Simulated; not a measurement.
# Settings compared: YbZn

Launch command:

```bash
dft run input.yaml --threads 1 --pin off --max-ram 2560MiB --backend cpu --events-out ev --progress --plain --runs-dir out
```

The input file (plane waves):

```yaml
crystal:
  lattice:
    - [3.659542, 0.0, 0.0]
    - [0.0, 3.659542, 0.0]
    - [0.0, 0.0, 3.659542]
  atoms:
    - { symbol: Zn, position: [0.5, 0.5, 0.5] }
    - { symbol: Yb, position: [0.0, 0.0, 0.0] }
  symmetry: { tolerance: 0.0003 }
kpoints:
  mp_grid: { grid: [5, 5, 5], shift: [0, 0, 0] }
magnetization:
  spin_polarized: false
scf:
  occupations: { method: fermi_dirac }
hamiltonian:
  pseudopotentials: { kind: paw }
  xc: pbe
basis:
  ecutwfc: 420
output:
  forces: true
  stress: true
  eigenvalues: true
relax:
  max_steps: 40
  cell: {}
```

Origin of the cell: a database entry, scaled a little.

The smearing width isn't typed, so it takes its default of 0.1 eV.

Output of this run (shortened):

```
Pseudopotentials: kind: paw
Pseudopotential: Zn, paw, valence charge 12, recommended cutoff 420 eV (normal), Zn.paw
Pseudopotential: Yb, paw, valence charge 24, recommended cutoff 420 eV (normal), Yb.paw
Functional definition: PBE
  exchange = pbe_x(kappa = kappa, mu = beta*pi^2/3)
  correlation = pbe_c(beta = beta)
Crystal: 2 atoms, lattice volume = 49.009 Å³
Basis set: ecut = 420 eV, 949 PW (Γ), exchange–correlation on 50×50×50 points (8 copies of the dense FFT grid, shifted against one another)
Bands: 22, of which v1, the nominal top of the filled ones, is band 18 counted from 1 (17 counted from 0)
Symmetry: 48 space group operations
Space group: Pm-3m (ITA 221), of the structure as read, at distance tolerance 1.1e-3 Å
k-points: 10 of 125
[… 4 lines left out …]
Initial density: superposition of atomic densities (neutral atoms: chi_scale 0, normalization atom), corrected by the library's trained network
Functional: x = pbe(κ = 0.804, μ = 0.219515), c = pbe(β = 0.066725)
SCF iter   1: F=—  HF=-17114.754956 eV  Δρ=1.11e-2  dr2=5.74e-2
SCF iter   2: F=—  HF=-17114.748386 eV  Δρ=4.20e-3  dr2=8.71e-3
SCF iter   3: F=—  HF=-17114.746970 eV  Δρ=1.69e-3  dr2=1.64e-3
SCF iter   4: F=—  HF=-17114.746701 eV  Δρ=2.65e-4  dr2=1.16e-5
SCF iter   5: F=—  HF=-17114.746696 eV  Δρ=9.85e-5  dr2=4.82e-6
SCF iter   6: F=—  HF=-17114.746699 eV  Δρ=4.63e-5  dr2=5.09e-7
SCF iter   7: F=—  HF=-17114.746699 eV  Δρ=3.29e-5  dr2=4.53e-7
SCF iter   8: F=—  HF=-17114.746699 eV  Δρ=1.04e-5  dr2=4.39e-8
SCF iter   9: F=-17114.746699 eV  HF=-17114.746699 eV  Δρ=1.58e-6  dr2=9.42e-10
relax step   1: F+E_penalty+E_count = -17114.746699 eV  Δ(F+E_penalty+E_count) = +0.000e0 eV  max|allowed force component| = 0.0 eV/Å  Δτ_max = 0.0000 Å  P = -2.113 GPa  Ω = 49.009 Å³  (9 SCF […]
relax step   2: F+E_penalty+E_count = -17114.765318 eV  Δ(F+E_penalty+E_count) = -1.862e-2 eV  max|allowed force component| = 0.0 eV/Å  Δτ_max = 0.0000 Å  P = -0.270 GPa  Ω = 46.686 Å³  energ […]
relax step   3: F+E_penalty+E_count = -17114.765669 eV  Δ(F+E_penalty+E_count) = -3.515e-4 eV  max|allowed force component| = 0.0 eV/Å  Δτ_max = 0.0000 Å  P = +0.027 GPa  Ω = 46.364 Å³  energ […]
relax step   4: F+E_penalty+E_count = -17114.764852 eV  Δ(F+E_penalty+E_count) = +8.171e-4 eV  max|allowed force component| = 0.0 eV/Å  Δτ_max = 0.0000 Å  P = +0.018 GPa  Ω = 46.364 Å³  stress off target by 1.77e-2 GPa […]
SCF 4 converged in 7 iterations: F = -17114.764852 eV  dr2 = 2.14e-12
basis re-selected at this cell: Δ(F+E_penalty+E_count) = +8.171e-4 eV, ΔP = -0.009 GPa vs the last step (what re-selecting the basis moved, of the pressure what is left beyond the Pulay corre […]
SCF converged after 7 iterations
Free energy (F): -17114.764852 eV
Harris-Foulkes:  -17114.764852 eV  (|F-HF|=1.46e-11)
Internal energy: -17114.667447 eV  (E = F + TS)
E sigma→0 (E₀):  -17114.716149 eV
Entropy (-TS):   -0.097405 eV (-48.702 meV/atom)
Fermi energy:    11.789567 eV
--- Per-component energies (eV) ---
  E_band       = 88.839591
  E_kinetic    = 488.140915
  E_local      = -7491.596899  (includes V_loc(G=0)·N_el)
  E_nonlocal   = 1152.897880
  E_hartree    = 3232.049106
  E_xc         = -302.523274
  E_vxc        = -257.823717  (∫ρ·V_xc dr)
  E_paw        = -9173.736624  (= ΣΔE_a)
  E_vpaw       = -266.876510  (= ΣTr[D̂ρ^β])
  E_aug_tail   = -0.000345  (compensation charges beyond the density's cutoff)
  E_ewald      = -5019.898206
  E_smearing   = -0.097405  (= −TS)
  Σ components = -17114.764852   (vs F -17114.764852, Δ=0.00e0)
--- Forces (eV/Å), atoms counted from 1 ---
  atom   1  Zn     0.000000     0.000000     0.000000
  atom   2  Yb    -0.000000     0.000000    -0.000000
  max |Σ_I F_I| component: 0.0 eV/Å
--- Stress (GPa, compression-positive) ---
        0.017714      -0.000000      -0.000000
       -0.000000       0.017714       0.000000
       -0.000000       0.000000       0.017714
  P = ⅓ Tr σ = 0.0177 GPa (0.177 kbar)
--- Relaxed structure (3 steps of the walk, 3 accepted, 1 SCFs on fresh bases) ---
  F+E_penalty+E_count = -17114.764852 eV   max|allowed force component| = 0.0 eV/Å   (the final SCF, on the basis selected at the relaxed cell)
  cell:  # Å, volume = 46.3643 Å³
    - [3.592482, 0.0, 0.0]
    - [0.0, 3.592482, 0.0]
    - [0.0, 0.0, 3.592482]
  atoms:
    - { symbol: Zn, position: [0.500000, 0.500000, 0.500000] }
    - { symbol: Yb, position: [0.0, 0.0, 0.0] }
```

The same input was run again with these changes:

1. `scf.occupations.width` default → 0.1; `basis.ecutwfc` 420 → "18.4 Ry"
2. `scf.initial_density.chi_scale` default → 0.0; `basis.xc_grid` default → 1
3. `hamiltonian.hubbard` default → { sites: [{ species: Yb, l: f, u_eff: 3.0 }], double_counting: fll }
4. `scf.mixing.algorithm` default → broyden; `scf.mixing.beta` default → 0.1; `scf.mixing.ndim` default → 8; `scf.lower_state_search` default → full

| run | end | SCF iterations | volume (Å³/atom) | max force component (eV/Å) | moment (μB) | ΔE(σ→0) (meV/atom) |
| --- | --- | --- | --- | --- | --- | --- |
| base | converged | 30 | 23.18 | 0.000 | – | 0 |
| 1 | relaxation steps ran out | 276 | – | – | – | – |
| 2 | converged | 31 | 23.18 | 0.000 | – | -0.01 |
| 3 | converged | 35 | 23.68 | 0.000 | – | – |
| 4 | converged | 87 | 23.18 | 0.000 | – | 0.00 |

Energies are compared only where functional, datasets, charge and starting cell are the same.

Caveats of the base run: f shells without a U or exact exchange are poorly placed; no spin polarisation, so a magnetic state may lie lower; no spin-orbit coupling, though heavy elements are present; the k mesh is coarse if the cell is a metal; the relaxation held the start's symmetry, so the end may be a saddle point.

Run 4: the end state was compared with a single point and may differ.

The base run took 2.7 s of wall time on 1 CPU thread(s) of a shared host, from the program's own first density.
